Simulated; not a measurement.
# CaH$_{2}$O$_{2}$: levels and charges under dearer methods

A database entry relaxed whole under PBEsol at zero pressure (P-3m1, No. 164):

```
Ca H O
1.0
     3.56069    0.00000    0.00000
    -1.78035    3.08365    0.00000
     0.00000    0.00000    4.76563
Ca H O
1 2 2
Direct
  0.00000 0.00000 0.00000
  0.33333 0.66667 0.55638
  0.66667 0.33333 0.44362
  0.33333 0.66667 0.76109
  0.66667 0.33333 0.23891
```

Its volume is 10.47 Å³ an atom, -4.5 % against the entry's 10.96, a cell as deposited in COD (1993).

Single points on this cell with plane-wave PAW DFT (hybrids 420 eV; fermi-dirac occupations of width 0.020 eV; no moments): HSE06 on a 6×6×4 Γ-centred mesh; PBE0 on a 6×6×4 Γ-centred mesh. A PBEsol run on the same cell placed the band edges, to judge whether these meshes hold them.

Question: What does each level give for gap and charges?

Answer: The runs give:

| level | gap (eV), or kind | pressure (GPa) | Bader charge of Ca (e) | Bader charge of H (e) | Bader charge of O (e) |
| --- | --- | --- | --- | --- | --- |
| HSE06 | 6.11 | 0.5 | +1.63 | +0.55 | -1.37 |
| PBE0 | 6.84 | 0.4 | +1.63 | +0.55 | -1.37 |

PBE0 keeps its exact exchange at long range, where HSE06 screens it, and its gap is wider by 0.73 eV on their common mesh.

Caveats: the relaxation kept the start's symmetry; HSE06 is read on its mesh and at the zone's corners, PBE0 on its mesh alone; hybrid pressures are good to a few tenths of a GPa; pressure is positive in compression.

Timing: 4 timed runs behind this (inputs of 5 atoms) took 8.5 to 60 s of wall time each, on 2 threads of Arm Neoverse V2. Launch command: `dft run input.yaml --threads 2 --pin off --max-ram 5632MiB --backend cpu --events-out ev --progress --plain --runs-dir out`. The hosts were shared, so the times are rough. The program was a development build.
